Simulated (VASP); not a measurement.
# CeH2 (Fm-3m) in VASP: a series of runs, part 2 of 9

VASP 6.6.1.

### 5 Equation of state, PBE, collinear spin, ferromagnetic start, 14.99 Å³/atom

INCAR

```
PREC = Accurate
ENCUT = 250
EDIFF = 1E-6
ISMEAR = 0
SIGMA = 0.05
LREAL = False
LASPH = True
NELM = 100
ALGO = Normal
ISIF = 2
LWAVE = False
LCHARG = False
ISPIN = 2
MAGMOM = 1 0 0
LORBIT = 11
LMAXMIX = 6
GGA = PE
ADDGRID = False
```

KPOINTS

```
regular mesh
0
Gamma
  2 2 2
```

POSCAR

```
CeH2
1.0
    0.0000000000      2.8226750672      2.8226750672
    2.8226750672      0.0000000000      2.8226750672
    2.8226750672      2.8226750672      0.0000000000
Ce H
1 2
Direct
    0.0000000000      0.0000000000      0.0000000000
    0.7500000000      0.7500000000      0.7500000000
    0.2500000000      0.2500000000      0.2500000000
```

Started as:

```sh
cat potpaw_PBE.64/Ce/POTCAR potpaw_PBE.64/H/POTCAR > POTCAR
mpirun -np 1 vasp_std > vasp.out
```

Wall time 10 s (1 thread of Intel Xeon 6975P-C (Granite Rapids), shared host); peak memory 0.14 GiB.

The run converged, but a check on its numbers failed (symmetry, net force, bounds or a known fault of this set-up), so they aren't taken as properties of the crystal.

Caveat: the k mesh is coarse (spacing up to 0.96 Å⁻¹), so the values aren't converged; the cutoff lies under the usual one of these potentials, so the numbers hold a large basis-set error; the magnetic or orbital state may not be the lowest; spin-orbit coupling is left out, which moves the levels of the heavy elements; without U or exact exchange the f levels are misplaced, which can close gaps and shift moments and volumes.

### 6 Equation of state, PBE, collinear spin, ferromagnetic start, 14.12 Å³/atom

INCAR, as its differences from that of step 5:

```diff
@@ -1,3 +1,3 @@
 PREC = Accurate
-ENCUT = 250
+ENCUT = 300
 EDIFF = 1E-6
```

KPOINTS is that of step 5.

POSCAR

```
CeH2
1.0
    0.0000000000      2.7667657464      2.7667657464
    2.7667657464      0.0000000000      2.7667657464
    2.7667657464      2.7667657464      0.0000000000
Ce H
1 2
Direct
    0.0000000000      0.0000000000      0.0000000000
    0.7500000000      0.7500000000      0.7500000000
    0.2500000000      0.2500000000      0.2500000000
```

Potentials or basis: VASP PAW PBE potentials, release 64 (Ce, H).

Started as:

```sh
cat potpaw_PBE.64/Ce/POTCAR potpaw_PBE.64/H/POTCAR > POTCAR
mpirun -np 1 vasp_std > vasp.out
```

Wall time 12 s (1 thread of Intel Xeon 6975P-C (Granite Rapids), shared host); peak memory 0.15 GiB.

These settings aren't checked as converged: the numbers below hold their error.

Results:

| Quantity | Value |
| --- | --- |
| Free energy | -13.9920 eV |
| Band gap on the k mesh | none (metal or under the smearing width) |
| Net moment | 1.25 μB per cell |
| Site moments | Ce +1.08; H -0.01 μB |
| Valence electrons inside the program's atomic spheres | Ce 9.55; H 0.57 |

Caveat: the k mesh is coarse (spacing up to 0.98 Å⁻¹), so the values aren't converged; the cutoff is under 1.25 times the usual one of these potentials, so pressure, stress and relaxed cells hold a basis-set (Pulay) error; the magnetic or orbital state may not be the lowest; spin-orbit coupling is left out, which moves the levels of the heavy elements; without U or exact exchange the f levels are misplaced, which can close gaps and shift moments and volumes.

### 7 Equation of state, PBE, collinear spin, ferromagnetic start, 14.99 Å³/atom

INCAR is that of step 6.

KPOINTS is that of step 6.

POSCAR

```
CeH2
1.0
    0.0000000000      2.8226750672      2.8226750672
    2.8226750672      0.0000000000      2.8226750672
    2.8226750672      2.8226750672      0.0000000000
Ce H
1 2
Direct
    0.0000000000      0.0000000000      0.0000000000
    0.7500000000      0.7500000000      0.7500000000
    0.2500000000      0.2500000000      0.2500000000
```

Started as:

```sh
cat potpaw_PBE.64/Ce/POTCAR potpaw_PBE.64/H/POTCAR > POTCAR
mpirun -np 1 vasp_std > vasp.out
```

It took 7.1 s on 1 thread of Intel Xeon 6975P-C (Granite Rapids), shared host; peak memory 0.15 GiB.

These settings aren't checked as converged: the numbers below hold their error.

Results:

* Free energy: -14.0224 eV
* Band gap on the k mesh: none (metal or under the smearing width)
* Net moment: 1.25 μB per cell
* Site moments: Ce +1.10; H -0.01 μB
* Valence electrons inside the program's atomic spheres: Ce 9.52; H 0.56

Caveat: the k mesh is coarse (spacing up to 0.96 Å⁻¹), so the values aren't converged; the cutoff is under 1.25 times the usual one of these potentials, so pressure, stress and relaxed cells hold a basis-set (Pulay) error; the magnetic or orbital state may not be the lowest; spin-orbit coupling is left out, which moves the levels of the heavy elements; without U or exact exchange the f levels are misplaced, which can close gaps and shift moments and volumes.

### 8 Equation of state, PBE, collinear spin, ferromagnetic start, 14.12 Å³/atom

INCAR, as its differences from that of step 7:

```diff
@@ -1,3 +1,3 @@
 PREC = Accurate
-ENCUT = 300
+ENCUT = 400
 EDIFF = 1E-6
```

KPOINTS is that of step 7.

POSCAR

```
CeH2
1.0
    0.0000000000      2.7667657464      2.7667657464
    2.7667657464      0.0000000000      2.7667657464
    2.7667657464      2.7667657464      0.0000000000
Ce H
1 2
Direct
    0.0000000000      0.0000000000      0.0000000000
    0.7500000000      0.7500000000      0.7500000000
    0.2500000000      0.2500000000      0.2500000000
```

Started as:

```sh
cat potpaw_PBE.64/Ce/POTCAR potpaw_PBE.64/H/POTCAR > POTCAR
mpirun -np 1 vasp_std > vasp.out
```

Run time: 12 s. Hardware: 1 thread of Intel Xeon 6975P-C (Granite Rapids), shared host; peak memory 0.17 GiB.

The run converged, but some of its settings lie outside the range that counts as converged, so its numbers aren't taken as properties of the crystal.

Results:

```
Free energy                                           : -14.0148 eV
Pressure                                              : 2.4 GPa
Band gap on the k mesh                                : none (metal or under the smearing width)
Net moment                                            : 1.25 μB per cell
Site moments                                          : Ce +1.09; H -0.01 μB
Valence electrons inside the program's atomic spheres : Ce 9.56; H 0.57
```

Caveat: the k mesh is coarse (spacing up to 0.98 Å⁻¹), so the values aren't converged; the magnetic or orbital state may not be the lowest; spin-orbit coupling is left out, which moves the levels of the heavy elements; without U or exact exchange the f levels are misplaced, which can close gaps and shift moments and volumes.

### 9 Equation of state, PBE, collinear spin, ferromagnetic start, 14.99 Å³/atom

INCAR is that of step 8.

KPOINTS is that of step 8.

POSCAR

```
CeH2
1.0
    0.0000000000      2.8226750672      2.8226750672
    2.8226750672      0.0000000000      2.8226750672
    2.8226750672      2.8226750672      0.0000000000
Ce H
1 2
Direct
    0.0000000000      0.0000000000      0.0000000000
    0.7500000000      0.7500000000      0.7500000000
    0.2500000000      0.2500000000      0.2500000000
```

Potentials or basis: VASP PAW PBE potentials, release 64 (Ce, H).

Started as:

```sh
cat potpaw_PBE.64/Ce/POTCAR potpaw_PBE.64/H/POTCAR > POTCAR
mpirun -np 1 vasp_std > vasp.out
```

Wall time 9.2 s (1 thread of Intel Xeon 6975P-C (Granite Rapids), shared host); peak memory 0.17 GiB.

The run converged, but some of its settings lie outside the range that counts as converged, so its numbers aren't taken as properties of the crystal.

Results:

| Item | Value |
| --- | --- |
| Free energy | -14.0407 eV |
| Pressure | -1.1 GPa |
| Band gap on the k mesh | none (metal or under the smearing width) |
| Net moment | 1.25 μB per cell |
| Site moments | Ce +1.11; H -0.01 μB |
| Valence electrons inside the program's atomic spheres | Ce 9.53; H 0.56 |

Caveat: the k mesh is coarse (spacing up to 0.96 Å⁻¹), so the values aren't converged; the magnetic or orbital state may not be the lowest; spin-orbit coupling is left out, which moves the levels of the heavy elements; without U or exact exchange the f levels are misplaced, which can close gaps and shift moments and volumes.

### 10 Equation of state, PBE, collinear spin, ferromagnetic start, 14.12 Å³/atom

INCAR, as its differences from that of step 9:

```diff
@@ -1,3 +1,3 @@
 PREC = Accurate
-ENCUT = 400
+ENCUT = 450
 EDIFF = 1E-6
```

KPOINTS is that of step 9.

POSCAR

```
CeH2
1.0
    0.0000000000      2.7667657464      2.7667657464
    2.7667657464      0.0000000000      2.7667657464
    2.7667657464      2.7667657464      0.0000000000
Ce H
1 2
Direct
    0.0000000000      0.0000000000      0.0000000000
    0.7500000000      0.7500000000      0.7500000000
    0.2500000000      0.2500000000      0.2500000000
```

Started as:

```sh
cat potpaw_PBE.64/Ce/POTCAR potpaw_PBE.64/H/POTCAR > POTCAR
mpirun -np 1 vasp_std > vasp.out
```

It took 13 s on 1 thread of Intel Xeon 6975P-C (Granite Rapids), shared host; peak memory 0.18 GiB.

The run converged, but some of its settings lie outside the range that counts as converged, so its numbers aren't taken as properties of the crystal.

Results:

```yaml
Free_energy: -14.0168 eV
Pressure: 2.5 GPa
Band_gap_on_the_k_mesh: none (metal or under the smearing width)
Net_moment: 1.25 μB per cell
Site_moments: Ce +1.09; H -0.01 μB
Valence_electrons_inside_the_program's_atomic_spheres: Ce 9.57; H 0.57
```

Caveat: the k mesh is coarse (spacing up to 0.98 Å⁻¹), so the values aren't converged; the magnetic or orbital state may not be the lowest; spin-orbit coupling is left out, which moves the levels of the heavy elements; without U or exact exchange the f levels are misplaced, which can close gaps and shift moments and volumes.

### 11 Equation of state, PBE, collinear spin, ferromagnetic start, 14.99 Å³/atom

INCAR is that of step 10.

KPOINTS is that of step 10.

POSCAR

```
CeH2
1.0
    0.0000000000      2.8226750672      2.8226750672
    2.8226750672      0.0000000000      2.8226750672
    2.8226750672      2.8226750672      0.0000000000
Ce H
1 2
Direct
    0.0000000000      0.0000000000      0.0000000000
    0.7500000000      0.7500000000      0.7500000000
    0.2500000000      0.2500000000      0.2500000000
```

Started as:

```sh
cat potpaw_PBE.64/Ce/POTCAR potpaw_PBE.64/H/POTCAR > POTCAR
mpirun -np 1 vasp_std > vasp.out
```

It took 8.9 s on 1 thread of Intel Xeon 6975P-C (Granite Rapids), shared host; peak memory 0.17 GiB.

The run converged, but some of its settings lie outside the range that counts as converged, so its numbers aren't taken as properties of the crystal.

Results:

* Free energy: -14.0424 eV
* Pressure: -1.0 GPa
* Band gap on the k mesh: none (metal or under the smearing width)
* Net moment: 1.25 μB per cell
* Site moments: Ce +1.11; H -0.01 μB
* Valence electrons inside the program's atomic spheres: Ce 9.54; H 0.56

Caveat: the k mesh is coarse (spacing up to 0.96 Å⁻¹), so the values aren't converged; the magnetic or orbital state may not be the lowest; spin-orbit coupling is left out, which moves the levels of the heavy elements; without U or exact exchange the f levels are misplaced, which can close gaps and shift moments and volumes.

### 12 Equation of state, PBE, collinear spin, ferromagnetic start, 14.12 Å³/atom

INCAR, as its differences from that of step 11:

```diff
@@ -1,3 +1,3 @@
 PREC = Accurate
-ENCUT = 450
+ENCUT = 550
 EDIFF = 1E-6
```

KPOINTS is that of step 11.

POSCAR

```
CeH2
1.0
    0.0000000000      2.7667657464      2.7667657464
    2.7667657464      0.0000000000      2.7667657464
    2.7667657464      2.7667657464      0.0000000000
Ce H
1 2
Direct
    0.0000000000      0.0000000000      0.0000000000
    0.7500000000      0.7500000000      0.7500000000
    0.2500000000      0.2500000000      0.2500000000
```

Potentials or basis: VASP PAW PBE potentials, release 64 (Ce, H).

Started as:

```sh
cat potpaw_PBE.64/Ce/POTCAR potpaw_PBE.64/H/POTCAR > POTCAR
mpirun -np 1 vasp_std > vasp.out
```

Wall time 16 s (1 thread of Intel Xeon 6975P-C (Granite Rapids), shared host); peak memory 0.19 GiB.

These settings aren't checked as converged: the numbers below hold their error.

What came out:

- Free energy: -14.0192 eV
- Pressure: 3.0 GPa
- Band gap on the k mesh: none (metal or under the smearing width)
- Net moment: 1.25 μB per cell
- Site moments: Ce +1.09; H -0.01 μB
- Valence electrons inside the program's atomic spheres: Ce 9.58; H 0.57

Caveat: the k mesh is coarse (spacing up to 0.98 Å⁻¹), so the values aren't converged; the magnetic or orbital state may not be the lowest; spin-orbit coupling is left out, which moves the levels of the heavy elements; without U or exact exchange the f levels are misplaced, which can close gaps and shift moments and volumes.

### 13 Equation of state, PBE, collinear spin, ferromagnetic start, 14.99 Å³/atom

INCAR is that of step 12.

KPOINTS is that of step 12.

POSCAR

```
CeH2
1.0
    0.0000000000      2.8226750672      2.8226750672
    2.8226750672      0.0000000000      2.8226750672
    2.8226750672      2.8226750672      0.0000000000
Ce H
1 2
Direct
    0.0000000000      0.0000000000      0.0000000000
    0.7500000000      0.7500000000      0.7500000000
    0.2500000000      0.2500000000      0.2500000000
```

Started as:

```sh
cat potpaw_PBE.64/Ce/POTCAR potpaw_PBE.64/H/POTCAR > POTCAR
mpirun -np 1 vasp_std > vasp.out
```

Run time: 12 s. Hardware: 1 thread of Intel Xeon 6975P-C (Granite Rapids), shared host; peak memory 0.2 GiB.

The run converged, but some of its settings lie outside the range that counts as converged, so its numbers aren't taken as properties of the crystal.

Results:

| Property | Result |
| --- | --- |
| Free energy | -14.0457 eV |
| Pressure | -0.6 GPa |
| Band gap on the k mesh | none (metal or under the smearing width) |
| Net moment | 1.25 μB per cell |
| Site moments | Ce +1.11; H -0.01 μB |
| Valence electrons inside the program's atomic spheres | Ce 9.55; H 0.56 |

Caveat: the k mesh is coarse (spacing up to 0.96 Å⁻¹), so the values aren't converged; the magnetic or orbital state may not be the lowest; spin-orbit coupling is left out, which moves the levels of the heavy elements; without U or exact exchange the f levels are misplaced, which can close gaps and shift moments and volumes.

### 14 Equation of state, PBE, collinear spin, ferromagnetic start, 14.12 Å³/atom

INCAR, as its differences from that of step 13:

```diff
@@ -1,3 +1,3 @@
 PREC = Accurate
-ENCUT = 550
+ENCUT = 250
 EDIFF = 1E-6
```

KPOINTS

```
regular mesh
0
Gamma
  3 3 3
```

POSCAR

```
CeH2
1.0
    0.0000000000      2.7667657464      2.7667657464
    2.7667657464      0.0000000000      2.7667657464
    2.7667657464      2.7667657464      0.0000000000
Ce H
1 2
Direct
    0.0000000000      0.0000000000      0.0000000000
    0.7500000000      0.7500000000      0.7500000000
    0.2500000000      0.2500000000      0.2500000000
```

Started as:

```sh
cat potpaw_PBE.64/Ce/POTCAR potpaw_PBE.64/H/POTCAR > POTCAR
mpirun -np 1 vasp_std > vasp.out
```

Run time: 6.9 s. Hardware: 1 thread of Intel Xeon 6975P-C (Granite Rapids), shared host; peak memory 0.13 GiB.

The run converged, but a check on its numbers failed (symmetry, net force, bounds or a known fault of this set-up), so they aren't taken as properties of the crystal.

Caveat: the k mesh is coarse (spacing up to 0.66 Å⁻¹), so the values aren't converged; the cutoff lies under the usual one of these potentials, so the numbers hold a large basis-set error; the magnetic or orbital state may not be the lowest; spin-orbit coupling is left out, which moves the levels of the heavy elements; without U or exact exchange the f levels are misplaced, which can close gaps and shift moments and volumes.

### 15 Equation of state, PBE, collinear spin, ferromagnetic start, 14.99 Å³/atom

INCAR is that of step 14.

KPOINTS is that of step 14.

POSCAR

```
CeH2
1.0
    0.0000000000      2.8226750672      2.8226750672
    2.8226750672      0.0000000000      2.8226750672
    2.8226750672      2.8226750672      0.0000000000
Ce H
1 2
Direct
    0.0000000000      0.0000000000      0.0000000000
    0.7500000000      0.7500000000      0.7500000000
    0.2500000000      0.2500000000      0.2500000000
```

Potentials or basis: VASP PAW PBE potentials, release 64 (Ce, H).

Started as:

```sh
cat potpaw_PBE.64/Ce/POTCAR potpaw_PBE.64/H/POTCAR > POTCAR
mpirun -np 1 vasp_std > vasp.out
```

Run time: 6.8 s. Hardware: 1 thread of Intel Xeon 6975P-C (Granite Rapids), shared host; peak memory 0.14 GiB.

The run converged, but a check on its numbers failed (symmetry, net force, bounds or a known fault of this set-up), so they aren't taken as properties of the crystal.

Caveat: the k mesh is coarse (spacing up to 0.64 Å⁻¹), so the values aren't converged; the cutoff lies under the usual one of these potentials, so the numbers hold a large basis-set error; the magnetic or orbital state may not be the lowest; spin-orbit coupling is left out, which moves the levels of the heavy elements; without U or exact exchange the f levels are misplaced, which can close gaps and shift moments and volumes.

### 16 Equation of state, PBE, collinear spin, ferromagnetic start, 14.12 Å³/atom

INCAR, as its differences from that of step 15:

```diff
@@ -1,3 +1,3 @@
 PREC = Accurate
-ENCUT = 250
+ENCUT = 300
 EDIFF = 1E-6
```

KPOINTS is that of step 15.

POSCAR

```
CeH2
1.0
    0.0000000000      2.7667657464      2.7667657464
    2.7667657464      0.0000000000      2.7667657464
    2.7667657464      2.7667657464      0.0000000000
Ce H
1 2
Direct
    0.0000000000      0.0000000000      0.0000000000
    0.7500000000      0.7500000000      0.7500000000
    0.2500000000      0.2500000000      0.2500000000
```

Started as:

```sh
cat potpaw_PBE.64/Ce/POTCAR potpaw_PBE.64/H/POTCAR > POTCAR
mpirun -np 1 vasp_std > vasp.out
```

Run time: 7.3 s. Hardware: 1 thread of Intel Xeon 6975P-C (Granite Rapids), shared host; peak memory 0.15 GiB.

The run converged, but some of its settings lie outside the range that counts as converged, so its numbers aren't taken as properties of the crystal.

Results:

- Free energy: -14.1995 eV
- Band gap on the k mesh: none (metal or under the smearing width)
- Net moment: 0.67 μB per cell
- Site moments: Ce +0.66; H -0.00 μB
- Valence electrons inside the program's atomic spheres: Ce 9.49; H 0.55

Caveat: the k mesh is coarse (spacing up to 0.66 Å⁻¹), so the values aren't converged; the cutoff is under 1.25 times the usual one of these potentials, so pressure, stress and relaxed cells hold a basis-set (Pulay) error; the magnetic or orbital state may not be the lowest; spin-orbit coupling is left out, which moves the levels of the heavy elements; without U or exact exchange the f levels are misplaced, which can close gaps and shift moments and volumes.

### 17 Equation of state, PBE, collinear spin, ferromagnetic start, 14.99 Å³/atom

INCAR is that of step 16.

KPOINTS is that of step 16.

POSCAR

```
CeH2
1.0
    0.0000000000      2.8226750672      2.8226750672
    2.8226750672      0.0000000000      2.8226750672
    2.8226750672      2.8226750672      0.0000000000
Ce H
1 2
Direct
    0.0000000000      0.0000000000      0.0000000000
    0.7500000000      0.7500000000      0.7500000000
    0.2500000000      0.2500000000      0.2500000000
```

Started as:

```sh
cat potpaw_PBE.64/Ce/POTCAR potpaw_PBE.64/H/POTCAR > POTCAR
mpirun -np 1 vasp_std > vasp.out
```

Run time: 7.8 s. Hardware: 1 thread of Intel Xeon 6975P-C (Granite Rapids), shared host; peak memory 0.14 GiB.

The run converged, but some of its settings lie outside the range that counts as converged, so its numbers aren't taken as properties of the crystal.

Results:

```yaml
Free_energy: -14.1386 eV
Band_gap_on_the_k_mesh: none (metal or under the smearing width)
Net_moment: 0.67 μB per cell
Site_moments: Ce +0.67; H -0.00 μB
Valence_electrons_inside_the_program's_atomic_spheres: Ce 9.45; H 0.54
```

Caveat: the k mesh is coarse (spacing up to 0.64 Å⁻¹), so the values aren't converged; the cutoff is under 1.25 times the usual one of these potentials, so pressure, stress and relaxed cells hold a basis-set (Pulay) error; the magnetic or orbital state may not be the lowest; spin-orbit coupling is left out, which moves the levels of the heavy elements; without U or exact exchange the f levels are misplaced, which can close gaps and shift moments and volumes.

(Continued in part 3 of 9.)
